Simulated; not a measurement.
# CuCl2 under changes of volume

One of the cells (46.505 Å³/atom); the others are scaled copies at fixed shape and fractional positions:

```
Cu Cl
1.0
    -2.25486    2.25486    6.85990
     2.25486   -2.25486    6.85990
     2.25486    2.25486   -6.85990
Cu Cl
1 2
Direct
  0.00000 0.00000 0.00000
  0.00000 0.50000 0.50000
  0.50000 0.00000 0.50000
```

Measurements of this composition are mostly on another form, of space group No. 12.

```yaml
Program: an electronic-structure code
Functional: r2SCAN
Potentials_or_basis: built-in PAW
Cutoff: "500 eV (not typed: the program's choice for these potentials)"
k_mesh: 8 × 8 × 8
Occupations: fermi-dirac, width 0.05 eV
Spin: no spin polarisation
```

| volume (Å³/atom) | energy over the lowest point (meV/atom) | pressure (GPa) |
| --- | --- | --- |
| 43.714 | ? | ? |
| 44.644 | 2.80 | 0.8 |
| 45.574 | 0.00 | 0.2 |
| 46.505 | 0.17 | -0.3 |
| 47.435 | 2.97 | -0.7 |
| 48.365 | 8.12 | -1.1 |
| 49.295 | 15.36 | -1.4 |

Problem. What does the run at 43.714 Å³/atom give?

Solution. Energy over the lowest point 8.92 meV/atom; pressure 1.4 GPa.

Worked out: A Birch-Murnaghan fit of order 3 (a polynomial in V^(-2/3)) to the other rows has its minimum at 45.98 Å³/atom with B0 = V·E''(V) = 24 GPa and B' = 4.8 at fixed shape and positions, which overstates the stiffness. It gives 8.93 meV/atom at 43.714 Å³/atom, against the run's 8.92, and -dE/dV = 1.4 GPa, against 1.4.

Energies are extrapolated to zero smearing.

Caveats: an odd number of electrons without spin polarisation forces a metal; a magnetic or distorted state may lie lower; the run has no spin polarisation; the PAW data sets come from PBE, with cores solved anew for the run's functional, which leaves a small shift of forces and pressure.

Run times: 7 timed runs behind this (r2SCAN single point; inputs of 3 atoms) needed 12 to 24 s of wall time each (median 21 s), on 2 threads of Arm Neoverse V1. Launch command: `dft run input.yaml --threads 2 --pin off --max-ram 5632MiB --backend cpu --events-out ev --progress --plain --runs-dir out`. The hosts were shared, and the program was a development build.
